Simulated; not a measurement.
## BaFeO2F: a fit and a missing row

BaFeO2F, P4/mmm, a = 3.948 Å, c = 4.229 Å. The structure is a Materials Project entry; whether it is the stable form wasn't checked. The program: r2SCAN, PAW, 500 eV, Γ-centred 10×10×8 mesh on 5 atoms, Gaussian smearing 0.10 eV; collinear spin, largest moment 3.6 μB. Shape and atoms are relaxed at each volume; pressure is positive in compression.

```
V (Å³/atom) P (GPa)
     12.392     8.70
     12.788     4.16
     13.183     0.01
     13.579    -3.56
     13.974        ?
```

Question: Take V0 = 13.183 Å³/atom, count pressures from its P0 = 0.01 GPa, fit the third-order Birch–Murnaghan form to the other rows, and predict the missing pressure.

Answer: With the Eulerian strain f = ½[(V0/V)^(2/3) − 1] and y = (P − P0)/[3f(1 + 2f)^(5/2)], the form is the line y = B0 + 1.5 B0 (B0′ − 4) f. Rows (f, y): 0.02106, 124.1; 0.01024, 128.4; -0.00977, 128.0. Means f = 0.007177, y = 126.83; Σ(Δf)² = 0.0004893, ΣΔfΔy = -0.05292; the slope is their ratio. y = 127.6 − 108.1 f GPa, so B0 = 127.6 GPa and B0′ = 4 + 2 × (-108.1)/(3 × 127.6) = 3.44. At V = 13.974, f = -0.01905, y = 129.66 and P = -6.71 GPa. The run gave -6.63 GPa, so the fit is 0.08 GPa too low, within twice the rms miss on the fitted rows (0.06 GPa). The form still works here, 33 % of the fitted range beyond its end.

The state reached may not be the lowest one. The cell holds one magnetic atom, so it can only be ferromagnetic; an antiferromagnetic order may lie lower.

Wall-clock times with 5 atoms in the input, where recorded: r2SCAN fixed-volume relaxation (7 runs), 60 s to 2.9 min each; r2SCAN cell relaxation, 4.7 min. They ran on 2 threads of Arm Neoverse V1 or virtual AMD Turin (Zen 5). The times give a sense of scale, and aren't a controlled comparison. The hosts were shared, so the times are rough. The program was a development build.
